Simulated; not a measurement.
Step by step: CuPd, 30 steps of 1.5 fs from 800 K

Computed with DFT, r2SCAN, all-electron LAPW, scalar-relativistic.

Command: `dft run input.yaml --threads 2 --pin off --max-ram 4096MiB --backend cpu --events-out ev --progress --plain --runs-dir out` The run took 28 min on 2 threads of Intel(R) Xeon(R) Platinum 8259CL CPU @ 2.50GHz (Skylake/Cascade Lake), with other jobs on the host, peak memory 1 GiB.

```yaml
crystal:
  lattice:
    - [5.976, 0.0, 0.0]
    - [0.0, 2.988, 0.0]
    - [0.0, 0.0, 2.988]
  atoms:
    - { symbol: Cu, position: [0.0, 0.0, 0.0] }
    - { symbol: Cu, position: [0.5, 0.0, 0.0] }
    - { symbol: Pd, position: [0.25, 0.5, 0.5] }
    - { symbol: Pd, position: [0.75, 0.5, 0.5] }
kpoints:
  mp_grid: { grid: [3, 6, 6] }
scf:
  occupations: { method: fermi_dirac, width: 0.08 }
hamiltonian:
  xc: r2scan
  pseudopotentials: { kind: all_electron, lapw: { basis_error: 0.001 } }
output:
  forces: true
  stress: true
md:
  timestep: 1.5
  n_steps: 30
  ensemble: nve
  temperature: 800
  initial_velocities: maxwell_boltzmann
  seed: 941451
```

Spin polarisation is left out, and whether a magnetic state lies lower isn't shown here.

The geometry is COD entry 9008813, unchecked; take it as a test cell.

Each frame lists Cartesian positions (Å) and forces (eV/Å). Free energies count from the first step, -364736.6121 eV.

Step 0 (t = 0.0 fs): E = 0.0 meV, T = 800 K, conserved energy 0.0 meV

```
Cu    0.0000    0.0000    0.0000     0.000   0.000   0.000
Cu    2.9880    0.0000    0.0000     0.000   0.000   0.000
Pd    1.4940    1.4940    1.4940     0.000   0.000   0.000
Pd    4.4820    1.4940    1.4940     0.000   0.000   0.000
```

Step 1 (t = 1.5 fs): E = +0.9 meV, T = 798 K, conserved energy 0.0 meV

```
Cu    0.0003    0.0069    0.0044    -0.005  -0.069  -0.034
Cu    2.9893    0.0062   -0.0029    -0.011  -0.065   0.020
Pd    1.4962    1.4877    1.4933    -0.021   0.082   0.009
Pd    4.4789    1.4925    1.4939     0.037   0.052   0.005
```

Step 2 (t = 3.0 fs): E = +3.7 meV, T = 790 K, conserved energy 0.0 meV

```
Cu    0.0007    0.0138    0.0087    -0.011  -0.136  -0.068
Cu    2.9905    0.0124   -0.0059    -0.022  -0.130   0.040
Pd    1.4984    1.4814    1.4925    -0.042   0.163   0.018
Pd    4.4757    1.4910    1.4937     0.075   0.103   0.010
```

Step 3 (t = 4.5 fs): E = +8.3 meV, T = 779 K, conserved energy 0.0 meV

```
Cu    0.0010    0.0207    0.0131    -0.018  -0.202  -0.100
Cu    2.9918    0.0185   -0.0088    -0.031  -0.196   0.060
Pd    1.5005    1.4751    1.4918    -0.062   0.244   0.027
Pd    4.4726    1.4895    1.4936     0.111   0.154   0.014
```

Step 4 (t = 6.0 fs):

```
Cu    0.0013    0.0275    0.0174
Cu    2.9931    0.0246   -0.0117
Pd    1.5027    1.4689    1.4911
Pd    4.4695    1.4880    1.4935
```

Step 5 (t = 7.5 fs): E = +22.7 meV, T = 742 K, conserved energy 0.0 meV

```
Cu    0.0016    0.0342    0.0216    -0.036  -0.329  -0.165
Cu    2.9943    0.0305   -0.0145    -0.048  -0.329   0.102
Pd    1.5048    1.4628    1.4904    -0.101   0.403   0.043
Pd    4.4664    1.4866    1.4934     0.184   0.255   0.019
```

Step 6 (t = 9.0 fs): E = +32.3 meV, T = 717 K, conserved energy 0.0 meV

```
Cu    0.0019    0.0408    0.0258    -0.046  -0.390  -0.196
Cu    2.9955    0.0364   -0.0174    -0.054  -0.395   0.123
Pd    1.5070    1.4567    1.4897    -0.120   0.480   0.051
Pd    4.4634    1.4852    1.4933     0.220   0.304   0.022
```

Step 7 (t = 10.5 fs): E = +43.3 meV, T = 688 K, conserved energy 0.0 meV

```
Cu    0.0022    0.0472    0.0300    -0.056  -0.448  -0.227
Cu    2.9967    0.0421   -0.0201    -0.060  -0.460   0.144
Pd    1.5091    1.4507    1.4890    -0.138   0.556   0.059
Pd    4.4604    1.4839    1.4931     0.255   0.353   0.023
```

Step 8 (t = 12.0 fs): E = +55.6 meV, T = 657 K, conserved energy +0.1 meV

```
Cu    0.0025    0.0535    0.0340    -0.068  -0.504  -0.257
Cu    2.9979    0.0477   -0.0229    -0.065  -0.525   0.166
Pd    1.5111    1.4449    1.4883    -0.157   0.630   0.067
Pd    4.4575    1.4827    1.4930     0.290   0.400   0.024
```

Step 9 (t = 13.5 fs): E = +69.1 meV, T = 622 K, conserved energy +0.1 meV

```
Cu    0.0027    0.0596    0.0380    -0.080  -0.558  -0.286
Cu    2.9990    0.0531   -0.0256    -0.070  -0.589   0.187
Pd    1.5132    1.4392    1.4876    -0.175   0.702   0.074
Pd    4.4546    1.4815    1.4929     0.324   0.446   0.025
```

Step 10 (t = 15.0 fs): E = +83.6 meV, T = 585 K, conserved energy +0.1 meV

```
Cu    0.0029    0.0656    0.0419    -0.092  -0.610  -0.315
Cu    3.0002    0.0583   -0.0282    -0.073  -0.652   0.209
Pd    1.5152    1.4336    1.4870    -0.192   0.771   0.082
Pd    4.4518    1.4805    1.4928     0.357   0.490   0.025
```

Step 11 (t = 16.5 fs): E = +98.8 meV, T = 545 K, conserved energy +0.1 meV

```
Cu    0.0031    0.0713    0.0456    -0.105  -0.659  -0.343
Cu    3.0013    0.0633   -0.0307    -0.076  -0.713   0.231
Pd    1.5172    1.4281    1.4864    -0.209   0.839   0.089
Pd    4.4491    1.4795    1.4927     0.390   0.533   0.024
```

Step 12 (t = 18.0 fs): E = +114.7 meV, T = 505 K, conserved energy +0.1 meV

```
Cu    0.0033    0.0768    0.0493    -0.118  -0.706  -0.371
Cu    3.0024    0.0680   -0.0332    -0.078  -0.772   0.252
Pd    1.5191    1.4229    1.4857    -0.226   0.904   0.095
Pd    4.4464    1.4787    1.4926     0.422   0.574   0.023
```

Step 13 (t = 19.5 fs): E = +131.0 meV, T = 463 K, conserved energy +0.1 meV

```
Cu    0.0034    0.0820    0.0528    -0.130  -0.750  -0.397
Cu    3.0034    0.0724   -0.0356    -0.080  -0.829   0.273
Pd    1.5209    1.4178    1.4851    -0.242   0.966   0.102
Pd    4.4438    1.4779    1.4926     0.453   0.612   0.022
```

Step 14 (t = 21.0 fs): E = +147.4 meV, T = 420 K, conserved energy +0.1 meV

```
Cu    0.0034    0.0871    0.0562    -0.143  -0.791  -0.423
Cu    3.0045    0.0766   -0.0379    -0.081  -0.883   0.294
Pd    1.5228    1.4129    1.4846    -0.258   1.025   0.108
Pd    4.4413    1.4773    1.4925     0.483   0.649   0.020
```

Step 15 (t = 22.5 fs): E = +163.9 meV, T = 378 K, conserved energy +0.1 meV

```
Cu    0.0034    0.0918    0.0594    -0.156  -0.830  -0.447
Cu    3.0055    0.0805   -0.0400    -0.082  -0.934   0.314
Pd    1.5245    1.4083    1.4840    -0.274   1.081   0.114
Pd    4.4390    1.4768    1.4924     0.511   0.683   0.019
```

Step 16 (t = 24.0 fs): E = +180.1 meV, T = 336 K, conserved energy +0.2 meV

```
Cu    0.0034    0.0962    0.0625    -0.168  -0.865  -0.471
Cu    3.0064    0.0841   -0.0421    -0.082  -0.982   0.334
Pd    1.5263    1.4038    1.4835    -0.289   1.134   0.120
Pd    4.4367    1.4765    1.4923     0.539   0.714   0.017
```

Step 17 (t = 25.5 fs): E = +196.0 meV, T = 295 K, conserved energy +0.2 meV

```
Cu    0.0033    0.1004    0.0654    -0.180  -0.898  -0.493
Cu    3.0074    0.0873   -0.0441    -0.082  -1.027   0.353
Pd    1.5279    1.3996    1.4830    -0.303   1.183   0.126
Pd    4.4345    1.4763    1.4923     0.565   0.742   0.014
```

Step 18 (t = 27.0 fs): E = +211.1 meV, T = 256 K, conserved energy +0.2 meV

```
Cu    0.0031    0.1042    0.0682    -0.190  -0.928  -0.514
Cu    3.0083    0.0901   -0.0459    -0.082  -1.068   0.371
Pd    1.5295    1.3957    1.4825    -0.317   1.228   0.131
Pd    4.4325    1.4763    1.4922     0.589   0.768   0.012
```

Step 19 (t = 28.5 fs): E = +225.5 meV, T = 219 K, conserved energy +0.2 meV

```
Cu    0.0029    0.1078    0.0708    -0.200  -0.955  -0.534
Cu    3.0092    0.0926   -0.0476    -0.081  -1.104   0.389
Pd    1.5311    1.3919    1.4820    -0.331   1.269   0.136
Pd    4.4305    1.4764    1.4921     0.612   0.790   0.010
```

Step 20 (t = 30.0 fs): E = +238.8 meV, T = 185 K, conserved energy +0.2 meV

```
Cu    0.0026    0.1110    0.0732    -0.210  -0.979  -0.552
Cu    3.0101    0.0948   -0.0492    -0.081  -1.136   0.405
Pd    1.5325    1.3885    1.4816    -0.343   1.307   0.140
Pd    4.4287    1.4767    1.4921     0.634   0.808   0.008
```

Step 21 (t = 31.5 fs): E = +251.0 meV, T = 153 K, conserved energy +0.2 meV

```
Cu    0.0023    0.1138    0.0754    -0.217  -0.999  -0.569
Cu    3.0109    0.0965   -0.0507    -0.080  -1.164   0.419
Pd    1.5339    1.3853    1.4812    -0.355   1.340   0.144
Pd    4.4271    1.4771    1.4920     0.653   0.823   0.006
```

Step 22 (t = 33.0 fs): E = +261.8 meV, T = 126 K, conserved energy +0.2 meV

```
Cu    0.0018    0.1164    0.0774    -0.224  -1.017  -0.584
Cu    3.0117    0.0979   -0.0520    -0.080  -1.186   0.433
Pd    1.5352    1.3824    1.4809    -0.367   1.368   0.148
Pd    4.4255    1.4777    1.4920     0.670   0.835   0.004
```

Step 23 (t = 34.5 fs): E = +271.3 meV, T = 101 K, conserved energy +0.2 meV

```
Cu    0.0013    0.1186    0.0792    -0.229  -1.031  -0.598
Cu    3.0125    0.0988   -0.0531    -0.079  -1.204   0.445
Pd    1.5365    1.3797    1.4805    -0.377   1.392   0.151
Pd    4.4241    1.4785    1.4919     0.686   0.842   0.002
```

Step 24 (t = 36.0 fs): E = +279.1 meV, T = 82 K, conserved energy +0.2 meV

```
Cu    0.0007    0.1204    0.0808    -0.233  -1.042  -0.610
Cu    3.0132    0.0993   -0.0541    -0.079  -1.216   0.455
Pd    1.5377    1.3774    1.4802    -0.387   1.412   0.154
Pd    4.4229    1.4794    1.4919     0.699   0.846   0.001
```

Step 25 (t = 37.5 fs): E = +285.2 meV, T = 66 K, conserved energy +0.2 meV

```
Cu    0.0000    0.1219    0.0822    -0.235  -1.050  -0.620
Cu    3.0140    0.0994   -0.0550    -0.080  -1.222   0.464
Pd    1.5387    1.3753    1.4799    -0.396   1.427   0.156
Pd    4.4217    1.4806    1.4918     0.711   0.845   0.000
```

Step 26 (t = 39.0 fs): E = +289.5 meV, T = 55 K, conserved energy +0.2 meV

```
Cu   -0.0007    0.1230    0.0834    -0.236  -1.054  -0.628
Cu    3.0147    0.0991   -0.0557    -0.080  -1.224   0.471
Pd    1.5398    1.3735    1.4797    -0.404   1.437   0.158
Pd    4.4207    1.4819    1.4917     0.720   0.841   0.000
```

Step 27 (t = 40.5 fs): E = +292.1 meV, T = 48 K, conserved energy +0.2 meV

```
Cu   -0.0016    0.1237    0.0844    -0.235  -1.056  -0.634
Cu    3.0153    0.0984   -0.0562    -0.081  -1.219   0.476
Pd    1.5407    1.3720    1.4795    -0.412   1.443   0.159
Pd    4.4199    1.4833    1.4917     0.728   0.832  -0.001
```

Step 28 (t = 42.0 fs): E = +292.8 meV, T = 46 K, conserved energy +0.2 meV

```
Cu   -0.0025    0.1241    0.0852    -0.232  -1.054  -0.639
Cu    3.0160    0.0973   -0.0566    -0.083  -1.209   0.479
Pd    1.5415    1.3708    1.4793    -0.418   1.444   0.160
Pd    4.4192    1.4850    1.4916     0.733   0.819   0.000
```

Step 29 (t = 43.5 fs): E = +291.8 meV, T = 49 K, conserved energy +0.2 meV

```
Cu   -0.0035    0.1242    0.0857    -0.227  -1.049  -0.641
Cu    3.0166    0.0957   -0.0568    -0.085  -1.194   0.480
Pd    1.5423    1.3699    1.4791    -0.424   1.441   0.161
Pd    4.4187    1.4868    1.4916     0.736   0.802   0.000
```

Step 30 (t = 45.0 fs): E = +289.1 meV, T = 56 K, conserved energy +0.2 meV

```
Cu   -0.0045    0.1238    0.0860    -0.221  -1.041  -0.642
Cu    3.0172    0.0937   -0.0568    -0.087  -1.173   0.480
Pd    1.5430    1.3693    1.4790    -0.429   1.433   0.161
Pd    4.4183    1.4887    1.4915     0.737   0.781   0.001
```

Question: Give the energy and forces of step 4.

Answer: E = +14.7 meV, T = 762 K, conserved energy 0.0 meV
```
Cu    0.0013    0.0275    0.0174    -0.027  -0.267  -0.133
Cu    2.9931    0.0246   -0.0117    -0.040  -0.262   0.081
Pd    1.5027    1.4689    1.4911    -0.081   0.324   0.035
Pd    4.4695    1.4880    1.4935     0.148   0.205   0.017
```

Question: What is the mean temperature over the last 16 frames?

Answer: 153 K; so short a run of so small a cell isn't equilibrated.
